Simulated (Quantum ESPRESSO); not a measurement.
# LaN (P4/nmm) in Quantum ESPRESSO: a series of runs

One crystal, LaN, is run at these levels: PBEsol; tasks: single point, equation of state.

Everything below comes from runs of Quantum ESPRESSO 7.5. Logs are shortened: lines on timing, memory, paths and dates and some standing lists are left out, and cuts for length are marked.

## 1. The crystal as given

The structure is tetragonal, space group P4/nmm (No. 129). Conventional cell: a = 4.458 Å, b = 4.458 Å, c = 3.756 Å, α = 90.00°, β = 90.00°, γ = 90.00°. La (site symmetry 4mm) is surrounded by 4 N at 2.44 Å. N (site symmetry -4m2) has 4 La at 2.44 Å as nearest neighbours.

The cell comes from a database or a generator and needn't be the stable form of this composition.

## 2. Single point, PBEsol, 17.55 Å³/atom

File pw.in:

```
&CONTROL
  calculation = 'scf'
  prefix = 'pwscf'
  outdir = './tmp'
  pseudo_dir = './pseudo'
  tprnfor = .true.
  tstress = .true.
  disk_io = 'nowf'
/
&SYSTEM
  ibrav = 0
  nat = 4
  ntyp = 2
  ecutwfc = 45
  ecutrho = 360
  nbnd = 24
  occupations = 'smearing'
  smearing = 'fd'
  degauss = 0.00367493
/
&ELECTRONS
  conv_thr = 8d-10
  electron_maxstep = 120
  mixing_beta = 0.5
/
ATOMIC_SPECIES
La   138.9055 la_pbesol_v1.uspp.F.UPF
N     14.0070 n_pbesol_v1.2.uspp.F.UPF
CELL_PARAMETERS angstrom
   4.3674699719    0.0000000000    0.0000000000
   0.0000000000    4.3674699719    0.0000000000
   0.0000000000    0.0000000000    3.6794321992
ATOMIC_POSITIONS crystal
La     0.0000000000    0.5000000000    0.7385100000
La     0.5000000000    0.0000000000    0.2614900000
N      0.0000000000    0.0000000000    0.0000000000
N      0.5000000000    0.5000000000    0.0000000000
K_POINTS automatic
6 6 7 0 0 0
```

Potentials or basis: GBRV 1.5 PBEsol.

Launch:

```bash
> OMP_NUM_THREADS=1 mpirun -n 2 pw.x -nk 2 -in pw.in > pw.out
```

pw.out:

```text
This program is part of the open-source Quantum ESPRESSO suite
     for quantum simulation of materials; please cite
[... 13 lines left out ...]
     --------------------
     sticks:   dense  smooth     PW     G-vecs:    dense   smooth      PW
     Sum        1941     973    293                54557    19209    3181

     Using Slab Decomposition

     bravais-lattice index     =            0
     lattice parameter (alat)  =       8.2533  a.u.
     unit-cell volume          =     473.6279 (a.u.)^3
     number of atoms/cell      =            4
     number of atomic types    =            2
     number of electrons       =        32.00
     number of Kohn-Sham states=           24
     kinetic-energy cutoff     =      45.0000  Ry
     charge density cutoff     =     360.0000  Ry
     scf convergence threshold =      8.0E-10
     mixing beta               =       0.5000
     number of iterations used =            8  plain     mixing
     Exchange-correlation= SLA  PW   PSX  PSC
                           (   1   4  10   8   0   0   0)

     celldm(1)=   8.253322  celldm(2)=   0.000000  celldm(3)=   0.000000
     celldm(4)=   0.000000  celldm(5)=   0.000000  celldm(6)=   0.000000

     crystal axes: (cart. coord. in units of alat)
               a(1) = (   1.000000   0.000000   0.000000 )
               a(2) = (   0.000000   1.000000   0.000000 )
               a(3) = (   0.000000   0.000000   0.842463 )

     reciprocal axes: (cart. coord. in units 2 pi/alat)
               b(1) = (  1.000000  0.000000  0.000000 )
               b(2) = (  0.000000  1.000000  0.000000 )
               b(3) = (  0.000000  0.000000  1.186996 )

     PseudoPot. # 1 for La read from file:
     la_pbesol_v1.uspp.F.UPF
     Pseudo is Ultrasoft + core correction, Zval = 11.0
     Generated by new atomic code, or converted to UPF format
     Using radial grid of  995 points,  8 beta functions with:
                l(1) =   0
                l(2) =   0
                l(3) =   1
                l(4) =   1
                l(5) =   2
                l(6) =   2
                l(7) =   3
                l(8) =   3
     Q(r) pseudized with  8 coefficients,  rinner =    1.700   1.700   1.700
                                                       1.700   1.700   1.700
                                                       1.700

     PseudoPot. # 2 for N  read from file:
     n_pbesol_v1.2.uspp.F.UPF
     Pseudo is Ultrasoft + core correction, Zval =  5.0
     Generated by new atomic code, or converted to UPF format
     Using radial grid of  729 points,  4 beta functions with:
                l(1) =   0
                l(2) =   0
                l(3) =   1
                l(4) =   1
     Q(r) pseudized with  8 coefficients,  rinner =    0.900   0.900   0.900

     atomic species   valence    mass     pseudopotential
     La               11.00   138.90550     La( 1.00)
     N                 5.00    14.00700     N ( 1.00)

     16 Sym. Ops., with inversion, found ( 8 have fractional translation)

   Cartesian axes

     site n.     atom                  positions (alat units)
         1        La     tau(   1) = (   0.0000000   0.5000000   0.6221674  )
         2        La     tau(   2) = (   0.5000000   0.0000000   0.2202957  )
         3        N      tau(   3) = (   0.0000000   0.0000000   0.0000000  )
         4        N      tau(   4) = (   0.5000000   0.5000000   0.0000000  )

     number of k points=    40  Fermi-Dirac smearing, width (Ry)=  0.0037
                       cart. coord. in units 2pi/alat
        k(    1) = (   0.0000000   0.0000000   0.0000000), wk =   0.0079365
        k(    2) = (   0.0000000   0.0000000   0.1695708), wk =   0.0158730
        k(    3) = (   0.0000000   0.0000000   0.3391416), wk =   0.0158730
        k(    4) = (   0.0000000   0.0000000   0.5087124), wk =   0.0158730
        k(    5) = (   0.0000000   0.1666667   0.0000000), wk =   0.0317460
        k(    6) = (   0.0000000   0.1666667   0.1695708), wk =   0.0634921
[... 32 lines left out ...]
        k(   39) = (  -0.5000000  -0.5000000   0.3391416), wk =   0.0158730
        k(   40) = (  -0.5000000  -0.5000000   0.5087124), wk =   0.0158730

     Dense  grid:    54557 G-vectors     FFT dimensions: (  50,  50,  45)

     Smooth grid:    19209 G-vectors     FFT dimensions: (  36,  36,  30)

     Check: negative core charge=   -0.000001

     Initial potential from superposition of free atoms

     starting charge      31.9412, renormalised to      32.0000

     negative rho (up, down):  1.488E-01 0.000E+00
     Starting wfcs are   48 randomized atomic wfcs

     Self-consistent Calculation

     iteration #  1     ecut=    45.00 Ry     beta= 0.50
     Davidson diagonalization with overlap
     ethr =  1.00E-02,  avg # of iterations =  2.0

     negative rho (up, down):  1.419E-01 0.000E+00

     total energy              =    -244.12348936 Ry
     estimated scf accuracy    <       1.86494116 Ry

     iteration #  2     ecut=    45.00 Ry     beta= 0.50
     Davidson diagonalization with overlap
     ethr =  5.83E-03,  avg # of iterations =  4.2

     negative rho (up, down):  1.020E-01 0.000E+00

     total energy              =    -244.49063192 Ry
     estimated scf accuracy    <       2.62817158 Ry

     iteration #  3     ecut=    45.00 Ry     beta= 0.50
     Davidson diagonalization with overlap
     ethr =  5.83E-03,  avg # of iterations =  3.8

     negative rho (up, down):  9.577E-02 0.000E+00

     total energy              =    -244.89774448 Ry
     estimated scf accuracy    <       0.03712048 Ry

     iteration #  4     ecut=    45.00 Ry     beta= 0.50
     Davidson diagonalization with overlap
     ethr =  1.16E-04,  avg # of iterations =  5.2
[... 82 lines left out ...]
     negative rho (up, down):  9.153E-02 0.000E+00

     total energy              =    -244.93534526 Ry
     estimated scf accuracy    <       0.00000002 Ry

     iteration # 14     ecut=    45.00 Ry     beta= 0.50
     Davidson diagonalization with overlap
     ethr =  6.86E-11,  avg # of iterations =  3.9

     negative rho (up, down):  9.153E-02 0.000E+00

     total energy              =    -244.93534526 Ry
     estimated scf accuracy    <          1.4E-09 Ry

     iteration # 15     ecut=    45.00 Ry     beta= 0.50
     Davidson diagonalization with overlap
     ethr =  4.41E-12,  avg # of iterations =  4.5

     negative rho (up, down):  9.153E-02 0.000E+00

     End of self-consistent calculation

          k = 0.0000 0.0000 0.0000 (  2423 PWs)   bands (ev):

   -18.4930 -17.9768  -2.8776  -2.8776  -2.6917  -1.4405  -1.4405  -1.2679
     0.3419   1.4216   9.5974  11.5109  11.5691  11.5691  12.4811  12.4811
    14.3628  14.6930  15.5263  16.3920  16.5246  16.5247  16.6317  16.6835

          k = 0.0000 0.0000 0.1696 (  2419 PWs)   bands (ev):

   -18.4527 -17.9854  -2.8656  -2.7949  -2.7949  -1.5563  -1.4919  -1.4919
     0.3844   1.6212   9.7597  11.0265  11.3213  11.3213  12.3214  12.3214
    14.5016  14.9588  15.9744  16.2949  16.6036  16.6045  16.6234  16.8058

          k = 0.0000 0.0000 0.3391 (  2415 PWs)   bands (ev):

   -18.3468 -18.0198  -3.2197  -2.5663  -2.5663  -2.1126  -1.6510  -1.6510
     0.4836   1.9844   9.8902  10.1939  10.9335  10.9335  11.8460  11.8460
    14.8909  15.6013  16.4001  16.6020  16.8335  16.8336  16.8556  17.0375

          k = 0.0000 0.0000 0.5087 (  2414 PWs)   bands (ev):

   -18.2132 -18.0955  -3.4720  -2.5063  -2.2488  -2.2488  -1.9139  -1.9139
     0.5672   2.2302   9.6554   9.8053  10.7650  10.7650  11.3760  11.3760
    15.4348  16.0054  16.4205  16.8522  16.8754  17.0280  17.0284  17.2506

          k = 0.0000 0.1667 0.0000 (  2425 PWs)   bands (ev):

   -18.4552 -18.0073  -3.0901  -2.7897  -2.7350  -1.7428  -1.5460  -1.3361
     0.8124   1.8783   9.8115  11.2089  11.4379  11.5940  12.2373  12.3114
    14.7587  15.0358  15.5394  15.9612  16.0362  16.5406  16.5421  16.7931
[... 165 lines left out ...]
   -18.2008 -18.2008  -4.2091  -4.2091  -1.7572  -1.7572  -1.4443  -1.4443
     3.0602   3.0602   9.9482   9.9482  11.0973  11.0973  12.0090  12.0090
    14.7260  14.7260  15.5310  15.5310  16.6625  16.6626  16.8802  16.8803

          k = 0.3333-0.5000 0.1696 (  2426 PWs)   bands (ev):

   -18.1840 -18.1840  -4.1172  -4.1172  -2.0022  -2.0022  -1.4893  -1.4893
     3.0439   3.0439  10.1688  10.1688  11.0274  11.0274  12.0171  12.0171
    14.9932  14.9932  15.7257  15.7257  16.6058  16.6058  16.8719  16.8722

          k = 0.3333-0.5000 0.3391 (  2416 PWs)   bands (ev):

   -18.1456 -18.1456  -3.8846  -3.8846  -2.4193  -2.4193  -1.7287  -1.7287
     3.0166   3.0166  10.4190  10.4190  11.0909  11.0909  11.9911  11.9911
    15.5592  15.5592  16.0453  16.0453  16.5586  16.5586  16.8546  16.8547

          k = 0.3333-0.5000 0.5087 (  2412 PWs)   bands (ev):

   -18.1145 -18.1145  -3.6721  -3.6721  -2.6359  -2.6359  -2.0476  -2.0476
     3.0037   3.0037  10.4343  10.4343  11.2856  11.2856  11.9365  11.9365
    15.8240  15.8240  16.0767  16.0767  16.7334  16.7336  16.8001  16.8006

          k =-0.5000-0.5000 0.0000 (  2408 PWs)   bands (ev):

   -18.1943 -18.1943  -4.3986  -4.3986  -1.7355  -1.7355  -1.3128  -1.3128
     3.2659   3.2659   9.6468   9.6468  11.2024  11.2024  12.1388  12.1388
    14.5762  14.5762  15.2626  15.2626  16.6768  16.6769  16.9800  16.9801

          k =-0.5000-0.5000 0.1696 (  2416 PWs)   bands (ev):

   -18.1776 -18.1776  -4.2883  -4.2883  -1.9379  -1.9379  -1.4568  -1.4568
     3.2677   3.2677   9.9577   9.9577  11.2358  11.2358  11.9743  11.9743
    14.8901  14.8901  15.5187  15.5187  16.6342  16.6342  16.8794  16.8796

          k =-0.5000-0.5000 0.3391 (  2416 PWs)   bands (ev):

   -18.1397 -18.1397  -3.9871  -3.9871  -2.3595  -2.3595  -1.8370  -1.8370
     3.2782   3.2782  10.5883  10.5883  11.3127  11.3127  11.7175  11.7175
    15.5758  15.5758  15.7786  15.7786  16.6066  16.6066  16.8406  16.8416

          k =-0.5000-0.5000 0.5087 (  2412 PWs)   bands (ev):

   -18.1089 -18.1089  -3.6334  -3.6334  -2.6705  -2.6705  -2.2568  -2.2568
     3.2925   3.2925  11.0379  11.0379  11.3766  11.3766  11.5796  11.5796
    15.7418  15.7418  15.8392  15.8392  16.6968  16.6968  16.7871  16.7871

     the Fermi energy is    13.6039 ev

!    total energy              =    -244.93534526 Ry
     estimated scf accuracy    <          5.7E-10 Ry
     smearing contrib. (-TS)   =      -0.00000000 Ry
     internal energy E=F+TS    =    -244.93534526 Ry

     The total energy is F=E-TS. E is the sum of the following terms:
     one-electron contribution =       2.19946329 Ry
     hartree contribution      =      19.85294236 Ry
     xc contribution           =    -108.83791297 Ry
     ewald contribution        =    -158.14983795 Ry

     convergence has been achieved in  15 iterations

     negative rho (up, down):  9.153E-02 0.000E+00

     Forces acting on atoms (cartesian axes, Ry/au):

     atom    1 type  1   force =     0.00000000    0.00000000   -0.02493528
     atom    2 type  1   force =     0.00000000    0.00000000    0.02493528
     atom    3 type  2   force =     0.00000000    0.00000000    0.00000000
     atom    4 type  2   force =     0.00000000    0.00000000    0.00000000

     Total force =     0.035264     Total SCF correction =     0.000011

     Computing stress (Cartesian axis) and pressure

     negative rho (up, down):  9.153E-02 0.000E+00
          total   stress  (Ry/bohr**3)                   (kbar)     P=       33.86
   0.00027136   0.00000000   0.00000000           39.92        0.00        0.00
   0.00000000   0.00027136   0.00000000            0.00       39.92        0.00
   0.00000000   0.00000000   0.00014783            0.00        0.00       21.75

=------------------------------------------------------------------------------=
   JOB DONE.
=------------------------------------------------------------------------------=
```

Run time: 65 s. Hardware: 2 MPI ranks of AMD EPYC 7R43 (Zen 3), shared host; peak memory 0.66 GiB.

Results:

```
Free energy            : -3332.5151 eV
Pressure               : 3.4 GPa
Largest force          : 0.641 eV/Å
Band gap on the k mesh : 1.59 eV, indirect (least direct gap 1.88 eV)
```

Caveat: spin-orbit coupling is left out, which moves the levels of the heavy elements; an odd mesh through Γ misses points on the zone boundary, where band edges often lie.

## 3. Single point, PBEsol, 17.92 Å³/atom

Changes to pw.in since step 2:

```diff
@@ -29,5 +29,5 @@
 CELL_PARAMETERS angstrom
-   4.3674699719    0.0000000000    0.0000000000
-   0.0000000000    4.3674699719    0.0000000000
-   0.0000000000    0.0000000000    3.6794321992
+   4.3982278161    0.0000000000    0.0000000000
+   0.0000000000    4.3982278161    0.0000000000
+   0.0000000000    0.0000000000    3.7053445473
 ATOMIC_POSITIONS crystal
```

Potentials or basis: GBRV 1.5 PBEsol.

Launch:

```bash
> OMP_NUM_THREADS=1 mpirun -n 2 pw.x -nk 2 -in pw.in > pw.out
```

It took 70 s on 2 MPI ranks of AMD EPYC 7R43 (Zen 3), shared host; peak memory 0.68 GiB.

The run converged. Its results:

| Item | Value |
| --- | --- |
| Free energy | -3332.5343 eV |
| Pressure | 0.7 GPa |
| Largest force | 0.363 eV/Å |
| Band gap on the k mesh | 1.59 eV, indirect (least direct gap 1.88 eV) |

Caveat: spin-orbit coupling is left out, which moves the levels of the heavy elements; an odd mesh through Γ misses points on the zone boundary, where band edges often lie.

## 4. Single point, PBEsol, 18.29 Å³/atom

Changes to pw.in since step 3:

```diff
@@ -29,5 +29,5 @@
 CELL_PARAMETERS angstrom
-   4.3982278161    0.0000000000    0.0000000000
-   0.0000000000    4.3982278161    0.0000000000
-   0.0000000000    0.0000000000    3.7053445473
+   4.4285613803    0.0000000000    0.0000000000
+   0.0000000000    4.4285613803    0.0000000000
+   0.0000000000    0.0000000000    3.7308994552
 ATOMIC_POSITIONS crystal
```

Launch:

```bash
> OMP_NUM_THREADS=1 mpirun -n 2 pw.x -nk 2 -in pw.in > pw.out
```

It took 73 s on 2 MPI ranks of AMD EPYC 7R43 (Zen 3), shared host; peak memory 0.72 GiB.

The run converged. Its results:

| Item | Value |
| --- | --- |
| Free energy | -3332.5300 eV |
| Pressure | -1.7 GPa |
| Largest force | 0.105 eV/Å |
| Band gap on the k mesh | 1.60 eV, indirect (least direct gap 1.87 eV) |

Caveat: spin-orbit coupling is left out, which moves the levels of the heavy elements; an odd mesh through Γ misses points on the zone boundary, where band edges often lie.

## 5. Single point, PBEsol, 18.67 Å³/atom

Changes to pw.in since step 4:

```diff
@@ -29,5 +29,5 @@
 CELL_PARAMETERS angstrom
-   4.4285613803    0.0000000000    0.0000000000
-   0.0000000000    4.4285613803    0.0000000000
-   0.0000000000    0.0000000000    3.7308994552
+   4.4584850000    0.0000000000    0.0000000000
+   0.0000000000    4.4584850000    0.0000000000
+   0.0000000000    0.0000000000    3.7561090000
 ATOMIC_POSITIONS crystal
```

Launch:

```bash
> OMP_NUM_THREADS=1 mpirun -n 2 pw.x -nk 2 -in pw.in > pw.out
```

Wall time 85 s (2 MPI ranks of AMD EPYC 7R43 (Zen 3), shared host); peak memory 0.72 GiB.

It converged, with:

| Item | Value |
| --- | --- |
| Free energy | -3332.5044 eV |
| Pressure | -3.8 GPa |
| Largest force | 0.134 eV/Å |
| Band gap on the k mesh | 1.60 eV, indirect (least direct gap 1.87 eV) |

Caveat: spin-orbit coupling is left out, which moves the levels of the heavy elements; an odd mesh through Γ misses points on the zone boundary, where band edges often lie.

## 6. Single point, PBEsol, 19.04 Å³/atom

Changes to pw.in since step 5:

```diff
@@ -29,5 +29,5 @@
 CELL_PARAMETERS angstrom
-   4.4584850000    0.0000000000    0.0000000000
-   0.0000000000    4.4584850000    0.0000000000
-   0.0000000000    0.0000000000    3.7561090000
+   4.4880122512    0.0000000000    0.0000000000
+   0.0000000000    4.4880122512    0.0000000000
+   0.0000000000    0.0000000000    3.7809846190
 ATOMIC_POSITIONS crystal
```

Potentials or basis: GBRV 1.5 PBEsol.

Launch:

```bash
> OMP_NUM_THREADS=1 mpirun -n 2 pw.x -nk 2 -in pw.in > pw.out
```

Wall time 74 s (2 MPI ranks of AMD EPYC 7R43 (Zen 3), shared host); peak memory 0.74 GiB.

Results (log left out):

```yaml
Free_energy: -3332.4597 eV
Pressure: -5.8 GPa
Largest_force: 0.355 eV/Å
Band_gap_on_the_k_mesh: 1.57 eV, indirect (least direct gap 1.83 eV)
```

Caveat: spin-orbit coupling is left out, which moves the levels of the heavy elements; an odd mesh through Γ misses points on the zone boundary, where band edges often lie.

## 7. Single point, PBEsol, 19.41 Å³/atom

Changes to pw.in since step 6:

```diff
@@ -29,5 +29,5 @@
 CELL_PARAMETERS angstrom
-   4.4880122512    0.0000000000    0.0000000000
-   0.0000000000    4.4880122512    0.0000000000
-   0.0000000000    0.0000000000    3.7809846190
+   4.5171560045    0.0000000000    0.0000000000
+   0.0000000000    4.5171560045    0.0000000000
+   0.0000000000    0.0000000000    3.8055371551
 ATOMIC_POSITIONS crystal
```

Launch:

```bash
> OMP_NUM_THREADS=1 mpirun -n 2 pw.x -nk 2 -in pw.in > pw.out
```

It took 75 s on 2 MPI ranks of AMD EPYC 7R43 (Zen 3), shared host; peak memory 0.72 GiB.

The run converged. Its results:

| Property | Result |
| --- | --- |
| Free energy | -3332.3978 eV |
| Pressure | -7.5 GPa |
| Largest force | 0.560 eV/Å |
| Band gap on the k mesh | 1.49 eV, indirect (least direct gap 1.75 eV) |

Caveat: spin-orbit coupling is left out, which moves the levels of the heavy elements; an odd mesh through Γ misses points on the zone boundary, where band edges often lie.

## 8. Single point, PBEsol, 19.79 Å³/atom

Changes to pw.in since step 7:

```diff
@@ -29,5 +29,5 @@
 CELL_PARAMETERS angstrom
-   4.5171560045    0.0000000000    0.0000000000
-   0.0000000000    4.5171560045    0.0000000000
-   0.0000000000    0.0000000000    3.8055371551
+   4.5459284746    0.0000000000    0.0000000000
+   0.0000000000    4.5459284746    0.0000000000
+   0.0000000000    0.0000000000    3.8297768988
 ATOMIC_POSITIONS crystal
```

Launch:

```bash
> OMP_NUM_THREADS=1 mpirun -n 2 pw.x -nk 2 -in pw.in > pw.out
```

It took 68 s on 2 MPI ranks of AMD EPYC 7R43 (Zen 3), shared host; peak memory 0.76 GiB.

It converged, with:

| Quantity | Value |
| --- | --- |
| Free energy | -3332.3203 eV |
| Pressure | -9.1 GPa |
| Largest force | 0.750 eV/Å |
| Band gap on the k mesh | 1.42 eV, indirect (least direct gap 1.66 eV) |

Caveat: spin-orbit coupling is left out, which moves the levels of the heavy elements; an odd mesh through Γ misses points on the zone boundary, where band edges often lie.

## 9. Equation of state, PBEsol

Potentials or basis: GBRV 1.5 PBEsol.

This step only gathers the single runs of the series.

Results:

```
Equilibrium volume                        : 18.03 Å³/atom
Bulk modulus at fixed shape and positions : 118 GPa
Pressure derivative of the bulk modulus   : 4.1
```

Energy against volume, from the lowest point:
```
volume (Å³/atom)  energy (meV/atom)
          17.546               4.80
          17.919               0.00
          18.293               1.09
          18.666               7.49
          19.039              18.67
          19.413              34.14
          19.786              53.50
```

Caveat: the cell was scaled at fixed shape and fractional positions, which overstates the stiffness of a crystal with free parameters, most of all of layers and chains. Spin-orbit coupling is left out, which matters for the levels of La.

## 10. The reference run

An earlier run on the cell as given: functional PBE; potentials or basis SSSP 1.3 efficiency PBE; cutoff 816 eV; density cutoff 6531 eV; k mesh 6 × 6 × 7; occupations fermi-dirac, width 0.05 eV; no spin polarisation.

* Pressure: 0.3 GPa
* Largest force: 0.011 eV/Å
* Band gap on the k mesh: 1.68 eV, indirect (least direct gap 1.95 eV)
